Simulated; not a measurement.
**HfO2: the effect of functional**

The system is HfO2.

```xyz
3
Lattice="0.0000 2.5053 2.5053 2.5053 0.0000 2.5053 2.5053 2.5053 0.0000" Properties=species:S:1:pos:R:3 pbc="T T T"
Hf    0.0000    0.0000    0.0000
O     3.7579    3.7579    3.7579
O     1.2526    1.2526    1.2526
```

Measurements of this composition are mostly on another form, of space group No. 14.

The cell isn't the ideal one: volume scaled by 0.94.

Alike in all runs:

```yaml
Program: an electronic-structure code
Task: single point
Potentials_or_basis: all-electron LAPW, scalar-relativistic
Basis_error_allowed: 0.002 eV/atom
k_mesh: 9 × 9 × 9
Occupations: fermi-dirac, width 0.05 eV
Spin: no spin polarisation
```

Task: One run gave: gap on the mesh 3.76 eV; pressure -1.4 GPa. Which functional did it use?
A. PBEsol
B. LDA
C. r2SCAN

Result: B.

```csv
functional,cutoff,gap on the mesh (eV),pressure (GPa)
LDA,359 eV (chosen from the basis error),3.76,-1.4
PBEsol,360 eV (chosen from the basis error),3.85,5.5
r2SCAN,360 eV (chosen from the basis error),4.49,8.1
```

Caveats: spin-orbit coupling is left out, which moves the levels of the heavy elements; an odd mesh through Γ misses points on the zone boundary, where band edges often lie.

Wall-clock times with 3 atoms in the input: PBEsol single point, 7.9 s; LDA single point, 8 s; r2SCAN single point, 11 s. They ran on 2 threads of Arm Neoverse V2. Each time covers all that its run computed. The hosts were shared, so the times are rough. The program was a development build.
